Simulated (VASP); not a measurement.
# GaHO2 (Pmn2_1) in VASP: reference runs

How does GaHO2 come out in PBE? The cell is run as given and disturbed.

All numbers are computed with VASP 6.6.1; they aren't measurements. Logs are shortened: lines on timing, memory, paths and dates and some standing lists are left out, and cuts for length are marked.

### Step 1. Starting point

The structure is orthorhombic, space group Pmn2_1 (No. 31). Conventional cell: a = 2.965 Å, b = 4.334 Å, c = 4.900 Å, α = 90.00°, β = 90.00°, γ = 90.00°. Ga (site symmetry m) is surrounded by 6 O at 1.94 to 2.11 Å. O (site symmetry m) is surrounded by 1 H at 1.53 Å. Around O (site symmetry m) lie 1 H at 1.02 Å. H (site symmetry m) is surrounded by 1 O at 1.02 Å.

The cell comes from a database or a generator and needn't be the stable form of this composition.

### Step 2. Single point, PBE

File INCAR:

```
SYSTEM = GaHO2
ALGO = Normal
EDIFF = 1E-7
ENCUT = 520
GGA = PE
ISIF = 2
ISMEAR = -1
LASPH = .True.
LCHARG = .True.
LELF = .True.
LREAL = .False.
LVHAR = .True.
LWAVE = .False.
NBANDS = 36
NELM = 80
PREC = Accurate
SIGMA = 0.05
```

File KPOINTS:

```
k-points
0
Gamma
  9 6 6
  0 0 0
```

File POSCAR:

```
GaHO2
1.0
    2.9646530700      0.0000000000      0.0000000000
    0.0000000000      4.3335555800      0.0000000000
    0.0000000000      0.0000000000      4.9000694500
Ga O H
2 4 2
Direct
    0.0000000000      0.7752454800      0.0012510600
    0.5000000000      0.2247545200      0.5012510600
    0.5000000000      0.0088000100      0.8502560500
    0.0000000000      0.9911999900      0.3502560500
    0.5000000000      0.4950440100      0.1430453400
    0.0000000000      0.5049559900      0.6430453400
    0.0000000000      0.6949349600      0.5187475500
    0.5000000000      0.3050650400      0.0187475500
```

Potentials or basis: VASP PAW PBE potentials, release 64 (Ga_d, O, H).

Launch:

```console
$ cat potpaw_PBE.64/Ga_d/POTCAR potpaw_PBE.64/O/POTCAR potpaw_PBE.64/H/POTCAR > POTCAR
$ mpirun -np 1 vasp_std > vasp.out
```

OUTCAR:

```text
SYSTEM = GaHO2
   EDIFF = 1E-7
   ENCUT = 520
   GGA = PE
   ISIF = 2
   ISMEAR = -1
   LASPH = .True.
   LREAL = .False.
   NELM = 80
   PREC = Accurate

 ion  position               nearest neighbor table
   1  0.000  0.775  0.001-   3 1.94   3 1.94   4 1.95   5 2.04   5 2.04   6 2.11
   2  0.500  0.225  0.501-   4 1.94   4 1.94   3 1.95   6 2.04   6 2.04   5 2.11
   3  0.500  0.009  0.850-   1 1.94   1 1.94   2 1.95
   4  0.000  0.991  0.350-   2 1.94   2 1.94   1 1.95
   5  0.500  0.495  0.143-   8 1.02   1 2.04   1 2.04   2 2.11
   6  0.000  0.505  0.643-   7 1.02   2 2.04   2 2.04   1 2.11
   7  0.000  0.695  0.519-   6 1.02
   8  0.500  0.305  0.019-   5 1.02

  LATTYP: Found a simple orthorhombic cell.
 ALAT       =     2.9646530700
 B/A-ratio  =     1.4617412148
 C/A-ratio  =     1.6528306464

  Lattice vectors:

 A1 = (   2.9646530700,   0.0000000000,   0.0000000000)
 A2 = (   0.0000000000,   4.3335555800,   0.0000000000)
 A3 = (   0.0000000000,   0.0000000000,   4.9000694500)

Analysis of symmetry for initial positions (statically):
=====================================================================
 Subroutine PRICEL returns:
 Original cell was already a primitive cell.

 Routine SETGRP: Setting up the symmetry group for a
 simple orthorhombic supercell.

 Subroutine GETGRP returns: Found  4 space group operations
 (whereof  2 operations were pure point group operations)
 out of a pool of  8 trial point group operations.

The static configuration has the point symmetry C_1h.
 The point group associated with its full space group is C_2v.

Analysis of symmetry for dynamics (positions and initial velocities):
=====================================================================
 Subroutine PRICEL returns:
 Original cell was already a primitive cell.

 Routine SETGRP: Setting up the symmetry group for a
 simple orthorhombic supercell.

 Subroutine GETGRP returns: Found  4 space group operations
 (whereof  2 operations were pure point group operations)
 out of a pool of  8 trial point group operations.

The dynamic configuration has the point symmetry C_1h.
 The point group associated with its full space group is C_2v.

 Subroutine INISYM returns: Found  4 space group operations
 (whereof  2 operations are pure point group operations),
 and found     1 'primitive' translations

----------------------------------------------------------------------------------------

                                     Primitive cell

  volume of cell :      62.9536

  direct lattice vectors                    reciprocal lattice vectors
     2.964653070  0.000000000  0.000000000     0.337307596  0.000000000  0.000000000
     0.000000000  4.333555580  0.000000000     0.000000000  0.230757396  0.000000000
     0.000000000  0.000000000  4.900069450     0.000000000  0.000000000  0.204078740

  length of vectors
     2.964653070  4.333555580  4.900069450     0.337307596  0.230757396  0.204078740

  position of ions in fractional coordinates (direct lattice)
     0.000000000  0.775245480  0.001251060
     0.500000000  0.224754520  0.501251060
     0.500000000  0.008800010  0.850256050
     0.000000000  0.991199990  0.350256050
     0.500000000  0.495044010  0.143045340
     0.000000000  0.504955990  0.643045340
     0.000000000  0.694934960  0.518747550
     0.500000000  0.305065040  0.018747550

  ion indices of the primitive-cell ions
   primitive index   ion index
                 1           1
                 2           2
                 3           3
                 4           4
                 5           5
                 6           6
                 7           7
                 8           8

----------------------------------------------------------------------------------------

 KPOINTS: k-points

Automatic generation of k-mesh.
 Grid dimensions read from file:
 generate k-points for:    9    6    6

 Generating k-lattice:

  Cartesian coordinates                     Fractional coordinates (reciprocal lattice)
     0.037478622  0.000000000  0.000000000     0.111111111  0.000000000  0.000000000
     0.000000000  0.038459566  0.000000000     0.000000000  0.166666667  0.000000000
     0.000000000  0.000000000  0.034013123     0.000000000  0.000000000  0.166666667

  Length of vectors
     0.037478622  0.038459566  0.034013123

  Shift w.r.t. Gamma in fractional coordinates (k-lattice)
     0.000000000  0.000000000  0.000000000

 Subroutine IBZKPT returns following result:
 ===========================================

 Found     80 irreducible k-points:

 Following reciprocal coordinates:
            Coordinates               Weight
  0.000000  0.000000  0.000000      1.000000
  0.111111  0.000000  0.000000      2.000000
  0.222222  0.000000  0.000000      2.000000
  0.333333  0.000000  0.000000      2.000000
  0.444444  0.000000  0.000000      2.000000
  0.000000  0.166667  0.000000      2.000000
[... 16 lines left out ...]
  0.222222  0.000000  0.166667      4.000000
  0.333333  0.000000  0.166667      4.000000
 [... further k-points ...]
   k-points           NKPTS =     80   k-points in BZ     NKDIM =     80   number of bands    NBANDS=     36
   number of dos      NEDOS =    301   number of ions     NIONS =      8
   total plane-waves  NPLWV =  27648
   dimension x,y,z NGX =    24 NGY =   32 NGZ =   36
   dimension x,y,z NGXF=    48 NGYF=   64 NGZF=   72
   ions per type =               2   4   2
   NGX,Y,Z   is equivalent  to a cutoff of  13.46, 12.28, 12.21 a.u.
   NGXF,Y,Z  is equivalent  to a cutoff of  26.92, 24.55, 24.43 a.u.
 SYSTEM =  GaHO2
   PREC   = accura    normal or accurate (medium, high low for compatibility)
   ISTART =      0    job   : 0-new  1-cont  2-samecut
   ICHARG =      2    charge: 1-file 2-atom 10-const
   ISPIN  =      1    spin polarized calculation?
   LNONCOLLINEAR =      F non collinear calculations
   LSORBIT =      F    spin-orbit coupling
   LASPH  =      T    aspherical Exc in radial PAW
   ENCUT  =  520.0 eV  38.22 Ry    6.18 a.u.   5.51  8.06  9.11*2*pi/ulx,y,z
   NELM   =     80;   NELMIN=  2; NELMDL= -5     # of ELM steps
   EDIFF  = 0.1E-06   stopping-criterion for ELM
   LREAL  =      F    real-space projection
   EDIFFG = 0.1E-05   stopping-criterion for IOM
   NSW    =      0    number of steps for IOM
   IBRION =     -1    ionic relax: 0-MD 1-quasi-New 2-CG
   NFREE  =      0    steps in history (QN), initial steepest desc. (CG)
   ISIF   =      2    stress and relaxation
   ISYM   =      2    0-nonsym 1-usesym 2-fastsym
   POTIM  = 0.5000    time-step for ionic-motion
   TEBEG  =    0.0;   TEEND  =   0.0 temperature during run
   PSTRESS=    0.0 pullay stress
   NELECT =      52.0000    total number of electrons
   NUPDOWN=      -1.0000    fix difference up-down
   EMIN   =  10.00;   EMAX   =-10.00  energy-range for DOS
   EFERMI =   0.00;   METHOD = LEGACY
   ISMEAR =    -1;   SIGMA  =   0.05  broadening in eV -4-tet -1-fermi 0-gaus
   EFERMI_NEDOS =   21; number of points for ismear=-14 and -15
   IALGO  =     38    algorithm
   IMIX   =      4    mixing-type and parameters
     AMIX     =   0.40;   BMIX     =  1.00
     AMIX_MAG =   1.60;   BMIX_MAG =  1.00
  volume/ion in A,a.u.               =       7.87        53.10
  Fermi-wavevector in a.u.,A,eV,Ry     =   1.536040  2.902694 32.101832  2.359418
  Thomas-Fermi vector in A             =   2.642744
   LORBIT       =      0    0 simple, 1 ext, 2 COOP (PROOUT), +10 PAW based schemes
   GGA     = PE    functional components
   LHFCALC =     F    Hartree Fock is set to
   AEXX    =    0.0000 exact exchange contribution
   IVDW    =     0    specifies the selected vdW correction
   LEPSILON=     F    determine dielectric tensor
   LRPA    =     F    only Hartree local field effects (RPA)
 non-spin polarized calculation
  energy-cutoff  :      520.00
  volume of cell :       62.95
 maximum number of plane-waves:      1712
 NGX is ok and might be reduce to    24
   NGX = 11   NGY = 17   NGZ = 19

 number of electron      51.9999993 magnetization

 Free energy of the ion-electron system (eV)
  ---------------------------------------------------
  ext. energy  EPLUGINS =         0.00000000
  ---------------------------------------------------
  free energy    TOTEN  =       -44.53961948 eV

  energy without entropy =      -44.53961948  energy(sigma->0) =      -44.53961948

 E-fermi :   4.7115     XC(G=0): -11.7650

 val. band max:        3.5697542966   @ k =   0.0000   0.0000   0.0000
 cond. band min:       6.9753516227   @ k =   0.0000   0.0000   0.0000
 fundamental gap:      3.4055973262
 Fermi energy:         4.7114785510

 k-point     1 :       0.0000    0.0000    0.0000
  band No.  band energies     occupation
      1     -15.9558      2.00000
      2     -14.5484      2.00000
      3     -13.1673      2.00000
      4     -13.0885      2.00000
      5      -9.0397      2.00000
      6      -8.8389      2.00000
[... 28 lines left out ...]
     35      17.2187      0.00000
     36      17.7840      0.00000

 k-point     2 :       0.1111    0.0000    0.0000
  band No.  band energies     occupation
      1     -15.8646      2.00000
      2     -14.5318      2.00000
      3     -13.1704      2.00000
      4     -13.0845      2.00000
      5      -9.0082      2.00000
      6      -8.8239      2.00000
[... 28 lines left out ...]
     35      17.0904      0.00000
     36      17.6911      0.00000

 k-point     3 :       0.2222    0.0000    0.0000
  band No.  band energies     occupation
      1     -15.6115      2.00000
      2     -14.5033      2.00000
      3     -13.1756      2.00000
      4     -13.0776      2.00000
      5      -8.9253      2.00000
      6      -8.7773      2.00000
[... 28 lines left out ...]
     35      16.6500      0.00000
     36      17.5661      0.00000
[... 742 lines left out ...]
 k-point    23 :       0.2222    0.0000    0.1667
  band No.  band energies     occupation
      1     -15.5401      2.00000
      2     -14.5738      2.00000
      3     -13.1802      2.00000
      4     -13.1064      2.00000
      5      -8.9116      2.00000
      6      -8.7691      2.00000
[... 28 lines left out ...]
     35      17.1034      0.00000
     36      17.3854      0.00000

 k-point    24 :       0.3333    0.0000    0.1667
  band No.  band energies     occupation
      1     -15.2019      2.00000
      2     -14.5539      2.00000
      3     -13.1810      2.00000
      4     -13.1129      2.00000
      5      -8.8447      2.00000
      6      -8.7318      2.00000
[... 28 lines left out ...]
     35      17.0318      0.00000
     36      17.4745      0.00000

 [... further k-points ...]
[... 5 lines left out ...]
  --------------------------------------------------------------------------------------
  -------------------------------------------------------------------------------------
  Total        3.3935111      3.2843804      3.4514761      0.0000000      0.0000000      0.0000000
  in kB       86.3653162     83.5879251     87.8405350      0.0000000      0.0000000      0.0000000
  external PRESSURE =      85.9312587 kB  Pullay stress =       0.0000000 kB

 VOLUME and BASIS-vectors are now :
 -----------------------------------------------------------------------------
  energy-cutoff  :      520.00
  volume of cell :       62.95
      direct lattice vectors                 reciprocal lattice vectors
     2.964653070  0.000000000  0.000000000     0.337307596  0.000000000  0.000000000
     0.000000000  4.333555580  0.000000000     0.000000000  0.230757396  0.000000000
     0.000000000  0.000000000  4.900069450     0.000000000  0.000000000  0.204078740

 POSITION                                       TOTAL-FORCE (eV/Angst)
 -----------------------------------------------------------------------------------
      0.00000      3.35957      0.00613         0.000000     -0.011672     -0.022035
      1.48233      0.97399      2.45617         0.000000      0.011672     -0.022035
      1.48233      0.03814      4.16631         0.000000      0.120115      0.051429
      0.00000      4.29542      1.71628         0.000000     -0.120115      0.051429
      1.48233      2.14530      0.70093         0.000000      0.141316      0.164988
      0.00000      2.18825      3.15097         0.000000     -0.141316      0.164988
      0.00000      3.01154      2.54190         0.000000      0.247870     -0.194382
      1.48233      1.32202      0.09186         0.000000     -0.247870     -0.194382
 -----------------------------------------------------------------------------------
    total drift:                                0.000000      0.000000      0.000604

  FREE ENERGIE OF THE ION-ELECTRON SYSTEM (eV)
  ---------------------------------------------------
  free  energy   TOTEN  =       -44.5396194784 eV

  energy  without entropy=      -44.5396194784  energy(sigma->0) =      -44.53961948
```

Wall time 71 s (1 thread of Intel Xeon 6975P-C (Granite Rapids), shared host); peak memory 0.27 GiB.

Results:

- Free energy: -44.5396 eV
- Pressure: 8.6 GPa
- Largest force: 0.315 eV/Å
- Band gap on the k mesh: 3.41 eV, direct

Forces in eV/Å, atoms in the order of the input:
```
Ga   0.000 -0.012 -0.022
Ga   0.000  0.012 -0.022
O    0.000  0.120  0.051
O    0.000 -0.120  0.051
O    0.000  0.141  0.165
O    0.000 -0.141  0.165
H    0.000  0.248 -0.194
H    0.000 -0.248 -0.194
```

Stress tensor (GPa, compression positive):
```
8.64 0.00 0.00
0.00 8.36 0.00
0.00 0.00 8.78
```

Levels at points of the mesh, in eV from the valence-band top:
```tsv
k point	band 23	band 24	band 25	band 26	band 27	band 28	band 29	band 30
(0.00, 0.00, 0.00)	-0.28	-0.26	-0.24	0.00	3.41	7.85	8.14	9.45
(0.00, 0.50, 0.00)	-0.86	-0.62	-0.25	-0.02	5.85	5.87	8.10	8.24
(0.00, 0.00, 0.50)	-0.72	-0.72	-0.18	-0.18	6.29	6.29	10.21	10.21
(0.00, 0.50, 0.50)	-0.62	-0.62	-0.61	-0.61	6.78	6.78	8.48	8.48
```

### Step 3. Single point, PBE (atoms moved at random, drawn with an rms of 0.05 Å)

File INCAR:

```
PREC = Accurate
ENCUT = 520
EDIFF = 1E-7
ISMEAR = -1
SIGMA = 0.05
LREAL = F
LASPH = T
NELM = 100
ALGO = Normal
ISIF = 2
LWAVE = F
LCHARG = F
GGA = PE
NBANDS = 36
```

File KPOINTS:

```
Automatic mesh
0
Gamma
  9 6 6
```

File POSCAR:

```
GaHO2
1.0
    2.9646530700      0.0000000000      0.0000000000
    0.0000000000      4.3335555800      0.0000000000
    0.0000000000      0.0000000000      4.9000694500
Ga O H
2 4 2
Direct
   -0.0044630000      0.7810090000     -0.0001460000
    0.4928490000      0.2175890000      0.5005420000
    0.4948100000     -0.0073040000      0.8453860000
    0.0034850000      0.9874550000      0.3498400000
    0.5097010000      0.4915990000      0.1421840000
    0.0211980000      0.5035690000      0.6242440000
    0.0063110000      0.6965380000      0.5245190000
    0.4943870000      0.3049580000      0.0178620000
```

Potentials or basis: VASP PAW PBE potentials, release 64 (Ga_d, O, H).

Launch:

```console
$ cat potpaw_PBE.64/Ga_d/POTCAR potpaw_PBE.64/O/POTCAR potpaw_PBE.64/H/POTCAR > POTCAR
$ mpirun -np 1 vasp_std > vasp.out
```

OUTCAR:

```text
PREC = Accurate
   ENCUT = 520
   EDIFF = 1E-7
   ISMEAR = -1
   LREAL = F
   LASPH = T
   NELM = 100
   ISIF = 2
   GGA = PE

 ion  position               nearest neighbor table
   1  0.996  0.781  1.000-   3 1.90   3 1.90   4 1.93   5 2.03   5 2.09   6 2.20
   2  0.493  0.218  0.501-   4 1.91   3 1.95   4 1.96   6 1.96   6 2.09   5 2.12
   3  0.495  0.993  0.845-   1 1.90   1 1.90   2 1.95
   4  0.003  0.987  0.350-   2 1.91   1 1.93   2 1.96
   5  0.510  0.492  0.142-   8 1.01   1 2.03   1 2.09   2 2.12
   6  0.021  0.504  0.624-   7 0.97   2 1.96   2 2.09   1 2.20
   7  0.006  0.697  0.525-   6 0.97
   8  0.494  0.305  0.018-   5 1.01

  LATTYP: Found a simple orthorhombic cell.
 ALAT       =     2.9646530700
 B/A-ratio  =     1.4617412148
 C/A-ratio  =     1.6528306464

  Lattice vectors:

 A1 = (   2.9646530700,   0.0000000000,   0.0000000000)
 A2 = (   0.0000000000,   4.3335555800,   0.0000000000)
 A3 = (   0.0000000000,   0.0000000000,   4.9000694500)

[... 183 lines left out ...]
  free energy    TOTEN  =       -44.33863855 eV

  energy without entropy =      -44.33863855  energy(sigma->0) =      -44.33863855

 E-fermi :   4.6061     XC(G=0): -11.7483

 val. band max:        3.4994806966   @ k =   0.1111   0.5000   0.0000
 cond. band min:       7.0081958384   @ k =   0.0000   0.0000   0.0000
 fundamental gap:      3.5087151418
 Fermi energy:         4.6060701376

 k-point     1 :       0.0000    0.0000    0.0000
  band No.  band energies     occupation
      1     -16.0168      2.00000
      2     -14.6048      2.00000
      3     -13.4080      2.00000
      4     -13.1570      2.00000
      5      -9.0679      2.00000
      6      -8.8756      2.00000
[... 925 lines left out ...]
     35      18.0907      0.00000
     36      18.8384      0.00000

 [... further k-points ...]
[... 5 lines left out ...]
  --------------------------------------------------------------------------------------
  -------------------------------------------------------------------------------------
  Total        3.8917695      5.4532593      4.8125290      0.0030626     -1.1087448      0.1954877
  in kB       99.0460615    138.7861889    122.4795139      0.0779446    -28.2177061      4.9751897
  external PRESSURE =     120.1039214 kB  Pullay stress =       0.0000000 kB

 VOLUME and BASIS-vectors are now :
 -----------------------------------------------------------------------------
  energy-cutoff  :      520.00
  volume of cell :       62.95
      direct lattice vectors                 reciprocal lattice vectors
     2.964653070  0.000000000  0.000000000     0.337307596  0.000000000  0.000000000
     0.000000000  4.333555580  0.000000000     0.000000000  0.230757396  0.000000000
     0.000000000  0.000000000  4.900069450     0.000000000  0.000000000  0.204078740

 POSITION                                       TOTAL-FORCE (eV/Angst)
 -----------------------------------------------------------------------------------
      2.95142      3.38455      4.89935         0.111889     -0.860618      0.379398
      1.46113      0.94293      2.45269         0.617940      0.407329     -0.340782
      1.46694      4.30190      4.14245         0.119096      0.810208     -0.204386
      0.01033      4.27919      1.71424        -0.349546      0.098983     -0.176222
      1.51109      2.13037      0.69671        -0.182740      0.070635     -0.249539
      0.06284      2.18224      3.05884        -0.489272     -1.940958      2.183044
      0.01871      3.01849      2.57018         0.043811      1.438348     -1.484020
      1.46569      1.32155      0.08753         0.128821     -0.023927     -0.107492
 -----------------------------------------------------------------------------------
    total drift:                               -0.000442      0.000804     -0.000014

  FREE ENERGIE OF THE ION-ELECTRON SYSTEM (eV)
  ---------------------------------------------------
  free  energy   TOTEN  =       -44.3386385514 eV

  energy  without entropy=      -44.3386385514  energy(sigma->0) =      -44.33863855
```

stdout:

```text
POSCAR found type information on POSCAR GaO H
 POSCAR found :  3 types and       8 ions
 scaLAPACK will be used
 LDA part: xc-table for (Slater+PW92), standard interpolation
 POSCAR, INCAR and KPOINTS ok, starting setup
 FFT: planning ... GRIDC
 FFT: planning ... GRID_SOFT
 FFT: planning ... GRID
 WAVECAR not read
 entering main loop
```

It took 2.3 min on 1 thread of Intel Xeon 6975P-C (Granite Rapids), shared host; peak memory 0.39 GiB.

What came out:

| Property | Result |
| --- | --- |
| Free energy | -44.3386 eV |
| Pressure | 12.0 GPa |
| Largest force | 2.962 eV/Å |
| Band gap on the k mesh | 3.51 eV, indirect (least direct gap 3.52 eV) |

Forces on the atoms (eV/Å):
```
Ga   0.112 -0.861  0.379
Ga   0.618  0.407 -0.341
O    0.119  0.810 -0.204
O   -0.350  0.099 -0.176
O   -0.183  0.071 -0.250
O   -0.489 -1.941  2.183
H    0.044  1.438 -1.484
H    0.129 -0.024 -0.107
```

Caveat: an odd mesh through Γ misses points on the zone boundary, where band edges often lie.
